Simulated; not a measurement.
LaAlGe: Ge on an Al site + Al on a Ge site

All numbers are calculated (r2SCAN, no spin polarisation, no spin-orbit coupling; PAW set soft_2, 500 eV, k-mesh 3×3×3), not measured.

The relaxed host crystal (Kohn–Sham gap 0.03 eV on this mesh):

```
La Al Ge
1.0
    -2.18853    2.18853    7.38030
     2.18853   -2.18853    7.38030
     2.18853    2.18853   -7.38030
La Al Ge
2 2 2
Direct
  0.74963 0.74963 0.00000
  0.49963 0.99963 0.50000
  0.33280 0.33280 0.00000
  0.08280 0.58280 0.50000
  0.16588 0.16588 0.00000
  0.91588 0.41588 0.50000
```

Supercell of 30 atoms, rows of the matrix [[1,-2,-1],[2,1,3],[-2,0,-1]] times the cell vectors; Ge on an Al site at (0.333, 0.333, 0.000); Al on a Ge site at (1.916, -0.584, 0.500) in fractions of the cell above. Atoms are relaxed at the host's cell, from a start shaken by 0.03 Å near the defect.

Distances from the Ge atom (Å), by shell of the perfect crystal:

```csv
shell,perfect crystal,"relaxed, charge 0"
3 Ge,2.49 (2.46 to 2.51),2.55 (2.49 to 2.58)
6 La,3.32 (3.29 to 3.33),3.28 (3.24 to 3.31)
```

```csv
charge,gap of the cell on the mesh (eV)
0,0.00
```

Formation energy of the neutral defect: 0.96 eV; no atoms are exchanged with the outside, so it hangs on no chemical potential.

Caveats: small supercell, so energies and levels can be off by tenths of an eV; one random start near the defect, so other minima are possible.

Wall time of the runs, where recorded: r2SCAN single point (30 atoms), 31 s; r2SCAN cell relaxation (6 atoms), 1.9 min; r2SCAN relaxation (30 atoms), 7.1 min. They ran on 8 threads of Arm Neoverse V1. Launch command: `dft run input.yaml --threads 8 --pin off --max-ram 14336MiB --backend cpu --events-out ev --progress --plain --runs-dir out`. This isn't a like-for-like benchmark. The machines were shared, so the times are rough. The program was a development build.
